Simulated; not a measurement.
Runs of the program on HfTe2. Symmetry: P-3m1, No. 164, trigonal system. Conventional cell: a = 3.992 Å, b = 3.992 Å, c = 7.032 Å, α = 90.00°, β = 90.00°, γ = 120.00°. Around Hf (site symmetry -3m) lie 6 Te at 2.89 Å. Te (site symmetry 3m) is surrounded by 3 Hf at 2.89 Å. The cell is a database's computed one.

```csv
task,level,potentials or basis,spin,U,cell,k mesh,cutoff (eV),smearing,hubbard projectors,double counting,points for each segment of the path,other keys,mesh quality,gap on the mesh (eV),pressure (GPa),largest force (eV/Å)
density of states,PBEsol+D3(BJ)-ATM+U,built-in PAW,"SOC, no magnetisation",Hf d U = 4.0 eV,as given,8 × 8 × 4,420,fermi-dirac 0.1 eV,ortho-atomic (the default),fll (the default),-,"hamiltonian.xc = pbesol; kpoints.mp_grid.shift = [0.5, 0.5, 0.5]; …",not flagged,-,-0.3,0.28
band structure,PBEsol+D3(BJ)-ATM,built-in PAW earlier set,off,-,as given,8 × 8 × 4,620,gaussian 0.05 eV,-,-,14,-,not flagged,none,-3.8,0.01
relaxation of cell and atoms,revPBE,built-in PAW polarizable,off,-,relaxed,8 × 8 × 4,420,fermi-dirac 0.1 eV,-,-,-,-,not flagged,-,0.0,-
single point,PBEsol+D3(BJ)-ATM,built-in PAW,off,-,"atoms moved at random, drawn with an rms of 0.15 Å",6 × 6 × 3,420,methfessel-paxton 0.1 eV,-,-,-,-,not flagged,none,-3.6,0.53
single point,HSE06+D4,JTH PAW,off,-,volume scaled by 1.04,4 × 4 × 2,1230,fermi-dirac 0.025 eV,-,-,-,hamiltonian.dispersion = d4; scf.eigensolver.kind = davidson,coarse,0.22,(b),(a)
```

Question: Estimate the missing entries.

Answer: (a) 0.45; (b) -3.2.

Caveats: some runs use coarse meshes; the PAW data sets come from PBE, with cores solved anew for the run's functional, which leaves a small shift of forces and pressure (some runs); spin-orbit coupling is left out, which moves the levels of the heavy elements (some runs); the U is typed as a test and isn't derived for this compound (some runs); the plane-wave basis is chosen anew once the cell has moved, so the energies of steps on either side of that aren't comparable (some runs); this functional lacks dispersion, which binds the layers, so the pressure and a relaxed spacing across them are unreliable, and here the layers came unbound (some runs); pairwise dispersion overbinds metals, which lowers pressure and volume (some runs).

A k mesh can miss the band edges, and rows without SOC leave out spin-orbit coupling on Hf, Te.

A gap of «none» marks a metal or a gap under the smearing width.

The runs don't all hold the same shells in valence.

Runs at the PBE level aren't shown here.

Run times: 5 timed runs behind this (inputs of 3 atoms) needed 9.9 s to 3.4 min of wall time each (median 68 s), on 2 threads of Arm Neoverse V2. Of these: revPBE cell relaxation, 68 s; HSE06+D4 single point, 80 s. Launch command: `dft run input.yaml --threads 2 --pin off --max-ram 5120MiB --backend cpu --events-out ev --progress --plain --runs-dir out`. Each time covers all that its run computed. The hosts were shared, so the times are rough. The program was a development build.
